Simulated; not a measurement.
# WP2 (P2W-type): from the first guess to the electronic structure

Task: find the zero-pressure cell of WP2 (P2W-type) and describe its electrons.

Program: an electronic-structure code. Level of theory: DFT PBE, scalar-relativistic, plane waves, PAW. These are calculated values, not measurements.

1 further run of the same task is left out (it didn't finish). Runs told in other sessions of the task aren't counted.

## 1. The starting structure

The structure is orthorhombic, space group Cmc2_1 (No. 36). The conventional cell has a = 3.175 Å, b = 11.197 Å, c = 4.990 Å, α = 90.00°, β = 90.00°, γ = 90.00°. P (site symmetry m) has 1 P at 2.16 Å and 4 W at 2.49 to 2.50 Å in its first shell of neighbours. P (site symmetry m) has 1 P at 2.16 Å and 3 W at 2.50 Å in its first shell of neighbours. W (site symmetry m) has 7 P at 2.49 to 2.50 Å in its first shell of neighbours.

As a file:

```xyz
6
Lattice="1.5877 -5.5985 0.0000 1.5877 5.5985 0.0000 0.0000 0.0000 4.9897" Properties=species:S:1:pos:R:3 pbc="T T T"
P     1.5877   -0.7849    1.9126
P     1.5877    0.7849    4.4074
P     1.5877   -2.2618    3.4913
P     1.5877    2.2618    0.9964
W     1.5877   -4.5556    2.4949
W     1.5877    4.5556    0.0000
```

## 2. Relaxing cell and atoms

The input, input.yaml:

```yaml
crystal:
  lattice:
    - [1.5877073476, -5.5984881761, 0.0]
    - [1.5877073476, 5.5984881761, 0.0]
    - [0.0, 0.0, 4.9897223805]
  atoms:
    - { symbol: P, position: [0.5701, 0.4299, 0.3833] }
    - { symbol: P, position: [0.4299, 0.5701, 0.8833] }
    - { symbol: P, position: [0.702, 0.298, 0.6997] }
    - { symbol: P, position: [0.298, 0.702, 0.1997] }
    - { symbol: W, position: [0.90686, 0.09314, 0.5] }
    - { symbol: W, position: [0.09314, 0.90686, 0.0] }
basis:
  ecutwfc: 420
  ecutrho_ratio: 4
kpoints:
  mp_grid: { grid: [10, 10, 6] }
hamiltonian:
  xc: pbe
scf:
  occupations: { method: gaussian, width: 0.05 }
output:
  forces: true
  stress: true
  eigenvalues: true
relax:
  f_tol: 0.01
  max_steps: 60
  cell: { stress_tol: 0.04 }
```

The run is started by

```bash
dft run input.yaml --threads 4 --pin off --max-ram 7168MiB --backend cpu --events-out ev --progress --plain --runs-dir out
```

After this run come: The electronic structure.

**Question.** What will these runs give? Wanted: space group; conventional cell; volume; pressure; gap; states at the Fermi level; Bader charges; highest ELF outside the cores.

As calculated:

| quantity | value |
| --- | --- |
| space group | Cmc2_1 (No. 36) |
| conventional cell | a = 3.187 Å, b = 11.220 Å, c = 5.001 Å, α = 90.00°, β = 90.00°, γ = 90.00° |
| volume | 14.901 Å³/atom |
| pressure | 0.01 GPa |
| gap | none (metal) |
| states at the Fermi level | 1.2 per eV per cell |
| Bader charges | P -0.54, -0.41; W +0.95 e |
| highest ELF outside the cores | 0.92, about 0.8 Å from P |

What this shows: Over the one relaxation shown the cell moved from 14.78 to 14.90 Å³/atom, a change of +0.8 %, where the pressure is zero within 0.01 GPa. There is no gap at this level of theory; the largest share of the states at the Fermi level is W 5d (73 % of the projected weight). W gives up the most charge, +0.95 e by Bader's partition. Against the measured lattice constant a of WP2, 3.164 Å (powder; “Large magnetoresistance in type-II Weyl semimetal WP2”, 2017, arxiv:1708.08877), the calculated 3.187 Å is off by +0.7 %. 2 values of this kind are on record (3.164 to 3.1649 Å); this one was drawn at random. The calculation is for 0 K without zero-point motion. Measured lattice constant c of WP2: 4.9732 Å (quoted in “High-harmonic generation in Weyl semimetal β-WP2 crystals”, 2021, pmc:8575912). This calculation gives 5.001 Å (+0.6 %). 2 values of this kind are on record (4.9732 to 4.98 Å); this one was drawn at random. Spin–orbit coupling is left out, though the cell holds W; in elements this heavy it can shift levels and gaps by tenths of an eV.

**Sources of the measured values.**

“Large magnetoresistance in type-II Weyl semimetal WP2”, 2017, arxiv:1708.08877 reports, for a powder of WP2: lattice constant a 3.164 Å.

“High-harmonic generation in Weyl semimetal β-WP2 crystals”, 2021, pmc:8575912 quotes, for a bulk crystal of WP2: lattice constant c 4.9732 Å.

Wall time of the runs with 6 atoms in the input: PBE cell relaxation, 51 s; PBE single point, 72 s. They ran on 4 threads of Arm Neoverse V1. Each time covers all that its run computed. The hosts were shared with other jobs. The program was a development build.
